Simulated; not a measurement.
# NbRu (Pm-3m): electronic heat capacity and spin susceptibility from the density of states

Computed with DFT PBEsol, scalar-relativistic, plane waves, PAW.

Settings: cutoff 420 eV, Γ-centred mesh 14×14×14 on the computed 2-atom cell, Gaussian smearing of 0.10 eV; no spin polarisation.

Relaxed cell: Pm-3m, a = 3.139 Å, b = 3.139 Å, c = 3.139 Å, α = 90.00°, β = 90.00°, γ = 90.00°, 2 atoms in the primitive cell. Whether it is the stable form of this composition wasn't checked.

The density of states at the Fermi level is 3.079 states/eV in the cell of 2 atoms (1 formula unit; both spins, tetrahedra on a 21×21×21 mesh).

Task: What Sommerfeld coefficient and Pauli susceptibility does this give?

Result: Per formula unit N(E_F) = 3.079 states/eV. γ = (π²/3) k_B² N(E_F) N_A = 2.357 mJ/(mol K²) per state/eV, so γ = 7.3 mJ/(mol K²), a mole of formula units. χ_P = μ_B² N(E_F) N_A = 3.23×10⁻⁵ emu/mol per state/eV gives 10.0×10⁻⁵ emu/mol. This is the bare band result: a measured γ of the same phase is as a rule larger by a factor 1 + λ from phonons and spin fluctuations, the spin part of χ is larger by the Stoner factor, and a measured χ also holds orbital and core terms. N(E_F) at one energy is sensitive to the mesh where the density of states has sharp peaks.

Cost: 1 run of about 0.93 core-minutes, on Intel Xeon Processor @ 2.50GHz (Skylake/Cascade Lake) (shared hosts).